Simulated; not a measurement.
A 6-atom cell of CaC2 (C2/c) from a materials database, relaxed with r2SCAN, was run under altered settings. All numbers are computed, without spin polarisation but where a row says otherwise.

```
Ca C
1.0
     3.29667   -2.08396    0.02027
     3.29667    2.08396    0.02027
    -2.15371    0.00000    7.00647
Ca C
2 4
Direct
  0.17721 0.82279 0.75000
  0.82279 0.17721 0.25000
  0.42287 0.14244 0.55925
  0.85756 0.57713 0.94075
  0.14244 0.42287 0.05925
  0.57713 0.85756 0.44075
```

The base run's other keys:
```yaml
kpoints:
  mp_grid: { grid: [6, 6, 4] }
hamiltonian:
  xc: pbe
scf:
  occupations: { method: fixed }
  n_extra_bands: 5
```

It takes 6 iterations with 1877 plane waves at 420 eV and 47 k points, and leaves a mean stress of +1.37 GPa. The gap over this mesh is 1.995 eV. It ran on 4 threads of Arm Neoverse N1 (shared host).

Outcomes, with energy and stress as changes against the base:
```tsv
setting	outcome	ΔF (meV/atom)	Δ mean stress (GPa)	gap on the mesh (eV)	iterations	wall time
scf.n_extra_bands: 24	converged	0.0	0.00	1.995	6	3.4 s
crystal.symmetry.detect: false	converged	0.0	0.00	1.995	7	6.6 s
scf.mixing.ndim: 30	converged	0.0	0.00	1.995	6	2.5 s
scf.occupations: fermi_dirac 0.05	converged	0.0	0.00	1.995	6	2.5 s
scf.occupations: cold 0.5 (narrowed to 0.28 eV by the program)	converged	0.0	0.00	1.995	9	3.2 s
basis.ecutwfc: 250	converged, warned	+384	+0.69	1.956	6	1.4 s
scf.n_extra_bands: 1	converged	0.0	0.00	1.995	6	2.1 s
basis.ecutwfc: 300	converged, warned	+97	+0.36	1.985	6	1.6 s
scf.occupations: gaussian 0.05	converged	0.0	0.00	1.995	6	2.5 s
basis.xc_grid: 1	converged	0.0	0.00	1.995	6	2.5 s
magnetization.initial_magnetization: 0.5	refused	–	–	–	–	0.06 s
```
A dash marks a value that wasn't obtained or can't be compared. Stress is positive in compression. The base took 2.6 s.

- basis.ecutwfc: 250. 857 plane waves in place of 1877. The free energy moves by +384 meV an atom, the mean stress by +0.69 GPa and the gap on the mesh by -0.039 eV (to 1.956). The basis is too small: these are errors of the cutoff. Warned: cutoff below recommended.
- basis.ecutwfc: 300. 1149 plane waves in place of 1877. The free energy moves by +97 meV an atom, the mean stress by +0.36 GPa and the gap on the mesh by -0.010 eV (to 1.985). The basis is too small: these are errors of the cutoff. Warned: cutoff below recommended.
- magnetization.initial_magnetization: 0.5. The program doesn't start. Error: inconsistent input (scf.occupations.method, magnetization): a σ = 0 step fill (method: fixed, or a smearing width below the step floor) with no hard lock on the total moment puts the same N_el/2 bands in each spin channel, which gives a total moment of zero, but the starting moments sum to +0.5000 μB […]

Within 1 meV an atom, 0.1 GPa and 0.005 eV of the base stay: scf.n_extra_bands: 24; crystal.symmetry.detect: false; scf.mixing.ndim: 30; scf.occupations: fermi_dirac 0.05; scf.occupations: cold 0.5; scf.n_extra_bands: 1; scf.occupations: gaussian 0.05; basis.xc_grid: 1.
